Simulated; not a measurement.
How far is PAW off for CdAg?

```yaml
crystal:
  lattice:
    - [3.35272, 0.00000, 0.00000]
    - [0.00000, 3.35272, 0.00000]
    - [0.00000, 0.00000, 3.35272]
  atoms:
    - { symbol: Cd, position: [0.50000, 0.50000, 0.50000] }
    - { symbol: Ag, position: [0.05965, 0.00000, 0.00000] }
```

Atom numbers follow the list: Cd1, Ag2.

Conventional cell: a = 3.353 Å, b = 3.353 Å, c = 3.353 Å, α = 90.00°, β = 90.00°, γ = 90.00°. Cd (atom 1) is surrounded by 8 Ag at 2.79 to 3.02 Å. Ag (atom 2) is surrounded by 8 Cd at 2.79 to 3.02 Å.

Structure from Materials Project entry mp-2642 (possibly hypothetical), not relaxed further. The listed cell was then made from it by scaling, straining or moving an atom.

All numbers are computed: DFT, r2SCAN, PAW with the program's default frozen-core files, scalar-relativistic; DFT, r2SCAN, all-electron PAW with datasets made for the crystal, scalar-relativistic; DFT, r2SCAN, all-electron LAPW, scalar-relativistic.

For PAW: a Γ-centred 11×11×11 k mesh, Fermi–Dirac smearing of 0.05 eV, cutoff 500 eV, no spin polarisation; the PAW files were made with PBE, and the program remakes their frozen cores for this functional. The crystal-made all-electron datasets (AE datasets) take a cutoff of 260 eV at this cell. LAPW targets a basis error of 1 meV/atom. The runs share mesh, smearing and spin set-up. Plane-wave (PAW) pressures include the program's estimate of the Pulay term.

Stress and pressure are positive in compression.

The change that made this cell: atom 2 (Ag) moved by (0.2000, 0.0000, 0.0000) Å.

No spin–orbit coupling: at heavy atoms the gradients can be off by tens of per cent for that reason.

In a metal, gradients converge slowly with the k mesh: the values move by tens of per cent from one mesh to another, at times in sign, so only the comparison on one mesh counts.

```
                             quantity     PAW  AE datasets    LAPW
                       pressure (GPa)    0.67         0.71    0.69
                      stress xx (GPa)   -0.08        -0.03   -0.06
                      stress yy (GPa)    1.04         1.09    1.06
                      stress zz (GPa)    1.04         1.09    1.06
               force on Cd1, x (eV/Å)   0.646        0.648   0.649
               force on Ag2, x (eV/Å)  -0.646       -0.648  -0.649
field gradient Vzz at Cd1 (10²¹ V/m²)    0.72         0.75       –
```

Run times: 3 timed runs behind this (inputs of 2 atoms) took 12 to 35 s of wall time each, on one thread (processor not recorded). Launch command: `dft run input.yaml --threads 1 --pin off --max-ram 2048MiB --backend cpu --events-out ev --progress --plain --runs-dir out`. The program was a development build.
